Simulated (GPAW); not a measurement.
Runs of GPAW 26.7.0 on BP. It takes space group F-43m (No. 216, cubic). Conventional cell: a = 4.538 Å, b = 4.538 Å, c = 4.538 Å, α = 90.00°, β = 90.00°, γ = 90.00°. P (site symmetry -43m) has 4 B at 1.97 Å as nearest neighbours. Around B (site symmetry -43m) lie 4 P at 1.97 Å. 

| task | level | potentials or basis | cell | k mesh | cutoff (eV) | smearing | maxiter | eigensolver | optimizer | fmax | max steps | grid spacing | mesh quality | gap on the mesh (eV) | pressure (GPa) | V0 of scaled cells (Å³/atom) | relaxed volume (Å³/atom) | B0 (GPa) |
| --- | --- | --- | --- | --- | --- | --- | --- | --- | --- | --- | --- | --- | --- | --- | --- | --- | --- | --- |
| equation of state | SOGGA | PAW data sets generated in the run's folder for this functional, pw | as given | 10 × 10 × 10 | 800 | fermi-dirac 0.05 eV | 150 | - | - | - | - | - | not flagged | - | - | 11.55 | - | 170 |
| single point | PBE | GPAW PAW data sets (gpaw-data 1.2.1), pw | as given | 10 × 10 × 10 | 800 | gaussian 0.027 eV | 150 | - | - | - | - | - | not flagged | 1.24 | 1.4 | - | - | - |
| single point | PBE | GPAW PAW data sets (gpaw-data 1.2.1), pw | as given | 10 × 10 × 10 | 800 | gaussian 0.021 eV | 150 | - | - | - | - | - | not flagged | 1.24 | 1.4 | - | - | - |
| single point | PBEsol0 | GPAW PAW data sets (gpaw-data 1.2.1), pw | as given | 5 × 5 × 5 | 600 | fermi-dirac 0.05 eV | 60 | - | - | - | - | - | coarse | (d) | - | - | - | - |
| equation of state | BLYP | PAW data sets generated in the run's folder for this functional, pw | as given | 10 × 10 × 10 | 800 | fermi-dirac 0.05 eV | 150 | davidson | - | - | - | - | not flagged | - | - | 12.15 | - | 149 |
| relaxation of cell and atoms | PBEsol+D4 | PAW data sets generated in the run's folder for this functional, pw | relaxed | 10 × 10 × 10 | 800 | fermi-dirac 0.05 eV | 150 | - | BFGS | 0.05 eV/Å | 40 | - | not flagged | 1.10 | 0.1 | - | (c) | - |
| single point | PBE | GPAW PAW data sets (gpaw-data 1.2.1), pw | as given | 10 × 10 × 10 | 800 | gaussian 0.018 eV | 150 | - | - | - | - | - | not flagged | 1.24 | 1.4 | - | - | - |
| single point | PBE | GPAW PAW data sets (gpaw-data 1.2.1), pw | as given | 10 × 10 × 10 | 800 | gaussian 0.017 eV | 150 | - | - | - | - | - | not flagged | 1.24 | 1.4 | - | - | - |
| single point | PBE | GPAW PAW data sets (gpaw-data 1.2.1), pw | as given | 10 × 10 × 10 | 800 | gaussian 0.024 eV | 150 | - | - | - | - | - | not flagged | 1.24 | 1.4 | - | - | - |
| single point | PBE | GPAW PAW data sets (gpaw-data 1.2.1), pw | as given | 10 × 10 × 10 | 800 | gaussian 0.014 eV | 150 | - | - | - | - | - | not flagged | 1.24 | 1.4 | - | - | - |
| equation of state | PBE | GPAW PAW data sets (gpaw-data 1.2.1), fd | as given | 10 × 10 × 10 | - | fermi-dirac 0.05 eV | 150 | - | - | - | - | 0.16 Å | not flagged | - | - | (a) | - | (b) |
| relaxation of cell and atoms | PBE+D4 | GPAW PAW data sets (gpaw-data 1.2.1), pw | relaxed | 10 × 10 × 10 | 800 | fermi-dirac 0.05 eV | 150 | - | BFGS | 0.01 eV/Å | 40 | - | not flagged | 1.21 | 0.1 | - | 11.44 | - |

Alike in all rows: no spin polarisation.

Question: Estimate the missing entries.

Answer: (a) 11.76; (b) 164; (c) 11.37; (d) 2.61.

Caveats: some runs use coarse meshes; the real-space grid changes only in steps as the cell moves (some runs); the PAW data sets were made with another functional, which shifts forces and pressure a little (some runs); an odd mesh through Γ misses points on the zone boundary, where band edges often lie (some runs); the real-space grid adds noise to forces (some runs).

Wall-clock times with 2 atoms in the input: PBE single point (6 runs), 14 s each; BLYP equation of state, 65 s; PBE+D4 cell relaxation, 80 s; PBEsol+D4 cell relaxation, 80 s; PBE equation of state, 91 s; SOGGA equation of state, 2.5 min; PBEsol0 single point, 36 min. They ran on one thread of various Arm Neoverse processors. This isn't a like-for-like benchmark. The hosts were shared, so the times are rough.
